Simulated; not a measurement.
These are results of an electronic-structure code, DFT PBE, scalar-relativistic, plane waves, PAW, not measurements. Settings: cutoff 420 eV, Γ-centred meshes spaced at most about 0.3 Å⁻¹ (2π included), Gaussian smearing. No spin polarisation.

Each guess is relaxed in cell and atoms at zero pressure, on a coarse mesh first where it starts far from rest and then on a converged one. The steps can't lower the symmetry of the start, but it can rise. Energies are static (0 K, no zero-point motion).

Two unrelaxed guesses for La2S3:

A.

```yaml
crystal:
  lattice:
    - [6.24582, 0.00000, 0.00000]
    - [-3.12291, 5.40904, 0.00000]
    - [0.00000, 0.00000, 4.39922]
  atoms:
    - { symbol: La, position: [0.33333, 0.66667, 0.77989] }
    - { symbol: La, position: [0.66667, 0.33333, 0.77989] }
    - { symbol: S, position: [0.50000, 0.00000, 0.06483] }
    - { symbol: S, position: [0.00000, 0.50000, 0.06483] }
    - { symbol: S, position: [0.50000, 0.50000, 0.06483] }
```

B.

```yaml
crystal:
  lattice:
    - [4.80011, 0.00000, 0.00000]
    - [-2.40006, 4.15702, 0.00000]
    - [0.00000, 0.00000, 7.65743]
  atoms:
    - { symbol: La, position: [0.33333, 0.66667, 0.16483] }
    - { symbol: La, position: [0.66667, 0.33333, 0.83517] }
    - { symbol: S, position: [0.33333, 0.66667, 0.58028] }
    - { symbol: S, position: [0.66667, 0.33333, 0.41972] }
    - { symbol: S, position: [0.00000, 0.00000, 0.00000] }
```

Question: Where do they end, and which end is lower?

Answer: B ends lower, by 77 meV/atom. A: P6mm at 29.7 Å³/atom → P6/mmm at 37.4 Å³/atom; B: P-3m1 at 30.6 Å³/atom → P-3m1 (La2O3 (A sesquioxide) type) at 26.9 Å³/atom. Counting S atoms around La (those within 1.25 times the shortest such distance or 1.15 times the sum of covalent radii; a plus sign parts nearer from farther groups), the end of A has La 6 and the end of B has La 4+3. End of A. Conventional cell: a = 7.498 Å, c = 3.836 Å. La has 6 S at 2.89 Å; S is surrounded by 4 La at 2.89 Å. End of B. Conventional cell: a = 4.652 Å, c = 7.176 Å. La has 4 S at 2.80–2.92 Å and 3 S at 3.19 Å; S on a site of symmetry 3m has 4 La at 2.80–2.92 Å, 3 S at 3.42 Å and 3 S at 3.69 Å; S on a site of symmetry -3m has 6 La at 3.19 Å and 6 S at 3.69 Å.

Cells without such a test can be saddle points. Shaken at random and relaxed again, the end of B came back. Neither end is the lowest form computed: that has space group Pnma (No. 62), is reached from a Materials Project cell and lies 48 meV/atom below the better end. Some candidate types were left out of the draw beforehand, so a known form may be missing.
